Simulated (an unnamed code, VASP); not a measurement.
**AgI: VASP beside the unnamed code**

```
I Ag
1.0
     0.00000    3.08450    3.08450
     3.08450    0.00000    3.08450
     3.08450    3.08450    0.00000
I Ag
1 1
Direct
  0.50110 0.50738 0.49262
  0.00263 0.00319 0.00312
```

Change from the starting cell: atoms moved at random, drawn with an rms of 0.05 Å.

Alike in both runs: task single point; functional PBE; k mesh 6 × 6 × 6; no spin polarisation; Hubbard terms Ag d U = 4.0 eV.

|  | VASP | unnamed code |
| --- | --- | --- |
| version | VASP 6.6.1 | unnamed code |
| potentials or method | VASP PAW PBE potentials, release 64 (I, Ag) | PseudoDojo stringent (PBE files) |
| plane-wave cutoff (eV) | 520 | 1530 |
| occupations | gaussian, width 0.01 eV | fixed |
| valence electrons in the cell | 18 | 44 |

The unnamed code gave:

```
gap on the k mesh at the Fermi level (eV) : 1.15
least direct gap on the mesh (eV)         : 2.28
pressure (GPa)                            : 0.4
rms of the force components (eV/Å)        : 0.014
```

Problem. Estimate VASP's values.

Solution. gap on the k mesh at the Fermi level (eV): 1.28; least direct gap on the mesh (eV): 2.37; pressure (GPa): 0.1; rms of the force components (eV/Å): 0.013.

The programs project onto different local orbitals, so the same U acts differently. Atom by atom the forces differ by 0.001 eV/Å (rms over components). The two sets of potentials don't hold the same shells in valence.

Caveats: spin-orbit coupling is left out, which moves the levels of the heavy elements. A k mesh can miss the band edges.

How long it took:

- unnamed code: 108 s of wall time on 1 thread of an Arm Neoverse V2, started by `dft run input.yaml --threads 1 --pin off --max-ram 2560MiB --backend cpu --events-out ev --progress --plain --runs-dir out`.

Each run was timed once on a shared host, so it is rough. A time includes anything else that the run computed. The unnamed code was a development build. These times show the scale of the cost.
